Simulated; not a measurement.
## How the vibrations of Au change with volume

These are results of an electronic-structure code, DFT PBE, scalar-relativistic, plane waves, PAW, not measurements. Plane waves to 420 eV; Γ-centred k mesh 18×18×10; Fermi-Dirac smearing of 0.15 eV. No spin polarisation. Phonons by linear response, acoustic sum rule imposed.

Equilibrium structure at this level:
```cif
data_structure
_symmetry_space_group_name_H-M 'P6_3/mmc'
_symmetry_Int_Tables_number 194
_cell_length_a 2.9159
_cell_length_b 2.9159
_cell_length_c 4.8914
_cell_angle_alpha 90.000
_cell_angle_beta 90.000
_cell_angle_gamma 120.000
_cell_volume 36.02
loop_
_atom_site_label
_atom_site_type_symbol
_atom_site_symmetry_multiplicity
_atom_site_Wyckoff_symbol
_atom_site_fract_x
_atom_site_fract_y
_atom_site_fract_z
_atom_site_occupancy
Au1 Au 2 d 0.33333 0.66667 0.75000 1
```

In a metal, frequencies depend on the k mesh and the smearing, soft modes most. Spin–orbit coupling is left out, which can shift energies with elements as heavy as these.

Cells at 0.98 and 1.02 times the equilibrium volume were relaxed in shape and atoms as far as symmetry leaves them free; γ = −d ln ν / d ln V, modes matched by rank.

(1) Give the optical frequencies at Γ (cm⁻¹) at the three volumes and the mode Grüneisen parameters.

(2) What pressures hold the two strained cells, and what bulk modulus follows?

Results:

(1)
| 0.98 V | V | 1.02 V | γ | degeneracy |
| --- | --- | --- | --- | --- |
| 38 | 35 | 32 | 4.67 | 2 |
| 140 | 131 | 122 | 3.37 | 1 |

(2) 2.94 GPa at 0.98 V and -2.56 GPa at 1.02 V, so B = −dP/d ln V ≈ 137 GPa.

This form isn't the element's structure at ambient conditions.

Cost: 6 runs of about 3.4 core-minutes in all, on Intel Xeon 6975P-C (Granite Rapids) (shared hosts).